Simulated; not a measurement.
NiS2 (Vaesite):

```xyz
12
Lattice="5.6873 0.0000 0.0000 0.0000 5.6873 0.0000 0.0000 0.0000 5.6873" Properties=species:S:1:pos:R:3 pbc="T T T"
Ni    0.0000    2.8436    2.8436
Ni    2.8436    2.8436    0.0000
Ni    2.8436    0.0000    2.8436
Ni    0.0000    0.0000    0.0000
S     2.2493    0.5943    5.0930
S     0.5943    5.0930    2.2493
S     5.0930    2.2493    0.5943
S     3.4380    3.4380    3.4380
S     3.4380    5.0930    0.5943
S     5.0930    0.5943    3.4380
S     0.5943    3.4380    5.0930
S     2.2493    2.2493    2.2493
```

Base run:

```yaml
Program: an electronic-structure code
Functional: PBEsol
Potentials_or_basis: built-in PAW
Cutoff: 420 eV
Density_cutoff: 1680 eV
k_mesh: 5 × 5 × 5
Occupations: fermi-dirac, width 0.05 eV
Spin: collinear spin, ferromagnetic start
Starting_moments: "[1.0, 1.0, 1.0, 1.0, 0.0, 0.0, 0.0, 0.0, 0.0, 0.0, 0.0, 0.0] μB"
```

Its results: band gap on the k mesh none (metal or under the smearing width); pressure -7.9 GPa; net moment -0.37 μB per cell; site moments Ni -0.29, +0.59; S +0.00, -0.03 μB; largest force 0.481 eV/Å.

**Question.** The run is repeated on the same cell with these changes: k mesh from 5 × 5 × 5 to 4 × 4 × 4. What comes out?

**Answer.** Band gap on the k mesh none (metal or under the smearing width); pressure -7.7 GPa; net moment 0.72 μB per cell; site moments Ni +0.39, -0.63; S +0.01, +0.03 μB; largest force 0.443 eV/Å.

Caveats: the PAW data sets come from PBE, with cores solved anew for the run's functional, which leaves a small shift of forces and pressure.

Not every run made on this cell is shown here.

Wall times with 12 atoms in the input: PBEsol single point, 99 s on 4 threads of Intel Xeon Platinum 8259CL (Skylake/Cascade Lake); PBEsol band structure, 2.4 min on 4 threads of Arm Neoverse V1. Launch command: `dft run input.yaml --threads 4 --pin off --max-ram 11264MiB --backend cpu --events-out ev --progress --plain --runs-dir out`. This isn't a like-for-like benchmark. The hosts were shared with other jobs. The program was a development build.
